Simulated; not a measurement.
ZrGeSe: strain energy, fitted

ZrGeSe, P4/nmm, a = 3.681 Å, c = 8.268 Å. The structure is a COD entry; whether it is the stable form wasn't checked. The program: PBEsol, PAW, 420 eV, Γ-centred 10×10×4 mesh on 6 atoms, Gaussian smearing 0.10 eV; no spin polarisation. Series: strain along c alone, the other axes held, atoms relaxed; x is the strain in per cent. y is the free energy over the unstrained cell, V0 = 18.668 Å³/atom.

```
x (%) y (meV/atom)
 -4.5         26.83
 -3.0         11.22
 -1.5          2.62
  0.0          0.00
  1.5          2.21
  3.0          8.02
  4.5             ?
```

Q: Fit y = c2 x² + c3 x³ to the other rows, turn c2 into a modulus, and predict the missing energy.

A: Least squares on the rows shown. y = 1.0662 x² − 0.057760 x³. In eV per unit strain² c2 is 10.66; this is C33 with relaxed ions (E = ½ C33 V0 ε²): 2 × 10.66 × 160.2 / (18.668) = 183 GPa. At x = 4.5 the fit asked for gives 16.33 meV/atom. The run gave 16.29 meV/atom, so the fit is 0.04 meV/atom too high, within twice the rms miss on the fitted rows (0.03 meV/atom).

Wall-clock times with 6 atoms in the input, where recorded: PBEsol single point, 23 s on one thread of Arm Neoverse V1; PBEsol relaxation (6 runs), 59 to 90 s each on one thread of AMD EPYC 7R43 (Zen 3). Each time covers all that its run computed. The hosts were shared, so the times are rough. The program was a development build.
